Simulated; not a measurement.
InPt₃: what symmetry allows forces and stress to be

```yaml
crystal:
  lattice:
    - [3.89887, -0.00411, 0.00000]
    - [-0.00411, 4.02593, 0.00000]
    - [0.00000, 0.00000, 3.91370]
  atoms:
    - { symbol: In, position: [0.98337, 0.00400, 0.00000] }
    - { symbol: Pt, position: [0.51222, 0.48794, 0.00000] }
    - { symbol: Pt, position: [0.99053, 0.50268, 0.50000] }
    - { symbol: Pt, position: [0.51387, 0.00538, 0.50000] }
```

The calculation used DFT PBE, scalar-relativistic, plane waves, PAW.

Settings: cutoff 420 eV, Γ-centred mesh 10×10×10 on the computed 4-atom cell, Gaussian smearing of 0.10 eV; no spin polarisation.

This distorted cell has space group Pm, with 2 operations.

Task: Without a calculation: in which directions can each atom feel a force?

Result: A force must be left unchanged by every operation that keeps its atom in place, so it lies in the space that those operations leave fixed. Atoms that the group maps onto each other feel forces of one size.
```
atom site symmetry operations at the site equivalent to atom allowed force (Cartesian)
 In1              m                       2                   1  in the plane normal to (0.00, 0.00, 1.00)
 Pt2              m                       2                   2  in the plane normal to (0.00, 0.00, 1.00)
 Pt3              m                       2                   3  in the plane normal to (0.00, 0.00, 1.00)
 Pt4              m                       2                   4  in the plane normal to (0.00, 0.00, 1.00)
```

That leaves 8 independent force components of 12, tied by 2 conditions that the forces sum to zero, so 6 remain. A relaxation in this cell that keeps the symmetry moves the atoms in these directions alone.

Task: And the stress tensor?

Result: It must be invariant under the point group, which leaves 4 independent components: yz, xz vanish.

Task: Do the computed values obey this?

Result: Yes. Forces (eV/Å):
```
In1  1.444 -0.459  0.000
Pt2 -1.401  0.823  0.000
Pt3  1.424  0.229  0.000
Pt4 -1.467 -0.592  0.000
```

Stress (GPa, compression positive, xx yy zz yz xz xy): 22.09 17.84 22.23 0.00 0.00 -0.34. The program imposes the same operations on density, forces and stress, so this confirms the analysis and is no independent test of the calculation.

Spin–orbit coupling is left out, which can shift energies with elements as heavy as these.

The PBE single point behind this (4 atoms in its input) took 30 s on one thread (processor not recorded). The program was a development build.
